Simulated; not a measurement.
## Sn₃Ge: energy along a strain

Sn₃Ge, Fm-3m, a = 7.425 Å. The structure is a Materials Project entry; whether it is the stable form wasn't checked. The program: PBE, PAW, 420 eV, Γ-centred 12×12×12 mesh on 4 atoms, Gaussian smearing 0.15 eV; no spin polarisation. Cell vectors (Å): 0.000 3.712 3.712; 3.712 0.000 3.712; 3.712 3.712 0.000. The cell is strained by x per cent times the pattern (0 0 0 0 0 1) in the order xx yy zz yz xz xy (engineering shears), with fractional coordinates held. y is the free energy over the start, V0 = 25.583 Å³/atom. Symmetry makes y even in x.

```tsv
x (%)	y (meV/atom)
-6.00	?
-3.00	1.73
0.00	0.00
1.50	0.49
2.25	1.04
3.75	2.52
4.50	3.39
5.25	4.36
```

Question: Fit y = c2 x² + c4 x⁴ to the other rows, get the stiffness along the pattern, and predict the missing energy.

Answer: Least squares on the rows shown. y = 0.2052 x² − 0.001742 x⁴. The clamped-ion stiffness p·C·p = 2 × 2.052 eV × 160.2 / 25.583 Å³ = 26 GPa, which is C66 in these axes (C44 of the cubic crystal). With a term in x⁶ added, the coefficient of x² becomes 0.2232, 9 % more, which shows how far this figure hangs on the form. At x = -6.00 the fit asked for gives 5.13 meV/atom. The run gave 5.43 meV/atom, so the fit is 0.30 meV/atom too low, 5.5 % of the span of the series, against an rms of 0.04 meV/atom on the fitted rows. The row lies outside the fitted range. With a term in x⁶ added, a fit to the same known rows predicts 5.59 meV/atom, a smaller miss on the other side.

Cost: 8 runs of about 3 core-minutes in all, on Intel Xeon 6975P-C (Granite Rapids) (shared hosts).